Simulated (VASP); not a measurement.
The system is ZnPt.

```
Pt Zn
1.0
     2.86400    0.00000    0.00000
     0.00000    2.86400    0.00000
     0.00000    0.00000    3.51000
Pt Zn
1 1
Direct
  0.00000 0.00000 0.00000
  0.50000 0.50000 0.50000
```

Program: VASP 6.6.1. Alike in all runs: task band structure; no spin polarisation; cell as given; k mesh 9 × 9 × 8; cutoff (eV) 520; smearing fermi-dirac 0.05 eV.

Order these runs on this cell by their pressure, lowest first.
A. level LDA; potentials or basis VASP PAW LDA potentials, release 64 (Pt, Zn); other keys BMIX = 0.5; PREC = Normal
B. level BLYP; potentials or basis VASP PAW PBE potentials, release 64 (Pt, Zn)
C. level PW91; potentials or basis VASP PAW PBE potentials, release 64 (Pt, Zn)
D. level revPBE; potentials or basis VASP PAW PBE potentials, release 64 (Pt, Zn)
E. level PBEsol; potentials or basis VASP PAW PBE potentials, release 64 (Pt, Zn)

A (-10.0 GPa), E (-5.4 GPa), C (4.0 GPa), D (5.9 GPa), B (14.0 GPa).

Caveats: the PAW data sets were made with another functional, which shifts forces and pressure a little (some runs).

Wall-clock times with 2 atoms in the input: LDA band structure, 43 s; PBEsol band structure, 2 min; PW91 band structure, 2.2 min; revPBE band structure, 2.2 min; BLYP band structure, 2.4 min. They ran on one MPI rank of AMD EPYC 7571. Each time covers all that its run computed. The hosts were shared with other jobs.
